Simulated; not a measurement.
Write the native input for the program that does the following.

* Task: single point
* Functional: PBE
* Potentials or basis: built-in PAW
* Cutoff: 420 eV (not typed: the program's choice for these potentials)
* k mesh: 10 × 10 × 9
* Occupations: gaussian, width 0.029 eV
* Spin: collinear spin, ferromagnetic start
* Starting moments: [3.0, 0.0, 0.0] μB

CrB2:

```
Cr B
1.0
     2.97000    0.00000    0.00000
    -1.48500    2.57210    0.00000
     0.00000    0.00000    3.07000
Cr B
1 2
Direct
  0.00000 0.00000 0.00000
  0.66667 0.33333 0.50000
  0.33333 0.66667 0.50000
```

One way to write it, as run:

input.yaml

```yaml
crystal:
  lattice:
    - [2.97, 0.0, 0.0]
    - [-1.485, 2.5720954492, 0.0]
    - [0.0, 0.0, 3.07]
  atoms:
    - { symbol: Cr, position: [0.0, 0.0, 0.0], spin: 3.0 }
    - { symbol: B, position: [0.6666666667, 0.3333333333, 0.5] }
    - { symbol: B, position: [0.3333333333, 0.6666666667, 0.5] }
hamiltonian:
  xc: pbe
  pseudopotentials: { kind: paw }
magnetization:
  spin_polarized: true
kpoints:
  mp_grid: { grid: [10, 10, 9] }
scf:
  occupations: { method: gaussian, width: 0.029 }
output:
  forces: true
  stress: true
  eigenvalues: true
```

Potentials or basis: built-in PAW.

Command:

```console
$ dft run input.yaml --threads 2 --pin off --max-ram 5632MiB --backend cpu --events-out ev --progress --plain --runs-dir out
```

Results of the run:

- Pressure: -4.2 GPa
- Band gap on the k mesh: none (metal or under the smearing width)
- Net moment: 1.28 μB per cell
- Absolute moment: 1.37 μB per cell
- Site moments: Cr +1.21; B -0.01 μB

Caveat: a cell with one magnetic atom can't hold antiferromagnetic order, which such compounds often take.

Run time: 2.1 s on 2 threads of Intel(R) Xeon(R) Platinum 8488C (Sapphire Rapids) (shared host), peak memory 0.39 GiB.
